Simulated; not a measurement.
A surface is cut from this relaxed crystal of TaN:

```cif
data_structure
_symmetry_space_group_name_H-M 'P 1'
_symmetry_Int_Tables_number 1
_cell_length_a 5.2636
_cell_length_b 5.2636
_cell_length_c 2.9218
_cell_angle_alpha 90.000
_cell_angle_beta 90.000
_cell_angle_gamma 120.000
_cell_volume 70.10
loop_
_atom_site_label
_atom_site_type_symbol
_atom_site_fract_x
_atom_site_fract_y
_atom_site_fract_z
_atom_site_occupancy
Ta1 Ta 0.00000 0.00000 0.00000 1
Ta2 Ta 0.33333 0.66667 0.50000 1
Ta3 Ta 0.66667 0.33333 0.50000 1
N1 N 0.50000 0.00000 0.00000 1
N2 N 0.50000 0.50000 0.00000 1
N3 N 0.00000 0.50000 0.00000 1
```

Miller indices refer to the conventional cell of P6/mmm (No. 191), a = 5.264 Å, b = 5.264 Å, c = 2.922 Å, α = 90.00°, β = 90.00°, γ = 120.00°.

Consider the (100) slab of 9 planes, 9.1 Å thick with 15 Å of vacuum as cut; outer planes TaN (top) and TaN (bottom), atoms at the bulk's places.

The calculation used DFT PBE, scalar-relativistic, plane waves, PAW. Settings: cutoff 420 eV, Γ-centred mesh 12×7×1 on the computed 14-atom cell, Gaussian smearing of 0.10 eV; no spin polarisation. A dipole correction removes the field between periodic images along c.

(1) Give the surface energy (mean of both faces).

(2) Predict the work function.

Spin-orbit coupling is left out, which matters for the bands of heavy elements.

Answers

(1) 3.88 J/m².

(2) 4.56 eV.

The reference crystal is a form of TaN, which isn't its usual structure.

Wall time of the runs, where recorded: PBE cell relaxation (6 atoms), 32 s on one thread of Intel Xeon 6975P-C (Granite Rapids); PBE single point (2 runs, 6 to 14 atoms), 50 s to 4.7 min each on one thread of Intel Xeon at 2.5 GHz (Skylake/Cascade Lake). The times give a sense of scale, and aren't a controlled comparison. The hosts were shared, and the program was a development build.
